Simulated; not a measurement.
A run on Ba4LaTiNb3O15

```yaml
crystal:
  lattice:
    - [5.8111965522, 0.0, 0.0]
    - [-2.9055982761, 5.0326438406, 0.0]
    - [0.0, 0.0, 11.84676]
  atoms:
    - { symbol: Ba, position: [0.6666666667, 0.3333333333, 0.425316] }
    - { symbol: Ba, position: [0.0, 0.0, 0.574804] }
    - { symbol: Ba, position: [0.3333333333, 0.6666666667, 0.002056] }
    - { symbol: Ba, position: [0.6666666667, 0.3333333333, 0.794969] }
    - { symbol: La, position: [0.0, 0.0, 0.214009] }
    - { symbol: Ti, position: [0.6666666667, 0.3333333333, 0.105723] }
    - { symbol: Nb, position: [0.3333333333, 0.6666666667, 0.683981] }
    - { symbol: Nb, position: [0.3333333333, 0.6666666667, 0.30741] }
    - { symbol: Nb, position: [0.0, 0.0, 0.901827] }
    - { symbol: O, position: [0.002708, 0.501354, 0.610392] }
    - { symbol: O, position: [0.498646, 0.501354, 0.610392] }
    - { symbol: O, position: [0.498646, 0.997292, 0.610392] }
    - { symbol: O, position: [0.67591, 0.837955, 0.376322] }
    - { symbol: O, position: [0.162045, 0.837955, 0.376322] }
    - { symbol: O, position: [0.162045, 0.32409, 0.376322] }
    - { symbol: O, position: [0.994558, 0.497279, 0.192925] }
    - { symbol: O, position: [0.502721, 0.497279, 0.192925] }
    - { symbol: O, position: [0.502721, 0.005442, 0.192925] }
    - { symbol: O, position: [0.670664, 0.835332, 0.808908] }
    - { symbol: O, position: [0.164668, 0.835332, 0.808908] }
    - { symbol: O, position: [0.164668, 0.329336, 0.808908] }
    - { symbol: O, position: [0.835858, 0.164142, 0.008086] }
    - { symbol: O, position: [0.835858, 0.671716, 0.008086] }
    - { symbol: O, position: [0.328284, 0.164142, 0.008086] }
kpoints:
  mp_grid: { grid: [5, 5, 2] }
scf:
  occupations: { method: fermi_dirac, width: 0.02 }
  max_iter: 100
hamiltonian:
  xc: pbe
  pseudopotentials: { kind: paw }
  hubbard: { sites: [{ species: Ba, l: g, u_eff: 4.0 }] }
output:
  forces: true
  stress: true
  populations: true
  efg:
    quadrupole_moments_barn: { Ba: 0.236, La: 0.206, Ti: 0.247, Nb: -0.32, O: -0.02558 }
    contact_densities: true
```

```sh
dft run input.yaml --threads 1 --pin off --max-ram 2560MiB --backend cpu --events-out ev --progress --plain --runs-dir out
```

Question: Does this calculation finish, and if not, why?

Answer: The input was rejected before any iteration. The input holds a U on a shell that isn't there. The program says:

```
Error: YAML parse error: error: line 39 column 12: hamiltonian.hubbard: unknown variant `g`, expected one of `s`, `p`, `d`, `f`
  --> <input>:39:12
   |
37 |   xc: pbe
38 |   pseudopotentials: { kind: paw }
39 |   hubbard: { sites: [{ species: Ba, l: g, u_eff: 4.0 }] }
   |            ^ hamiltonian.hubbard: unknown variant `g`, expected one of `s`, `p`, `d`, `f`
40 | output:
41 |   forces: true
   |
```

Against a sound input the change was `hamiltonian.hubbard`: not typed → {sites: [{species: Ba, l: g, u_eff: 4.0}]}; `scf.max_iter`: not typed → 100.

With the sound settings the run converges and gives V_zz (10²¹ V/m²) Ba1 -2.20 (η 0.00), Ba2 2.68 (η 0.00), Ba3 -1.85 (η 0.00), Ba4 -1.75 (η 0.00), La -9.90 (η 0.00), Ti 1.93 (η 0.00), among others; a site carries the number of its first atom in the input. The largest force is 0.7 eV/Å, so the atoms aren't at the calculated equilibrium and relaxing them would move these values. Without spin–orbit coupling (the program notes it for Ba, La and Nb) the gradients can shift by some per cent, and by up to a factor of two, as the program warns.
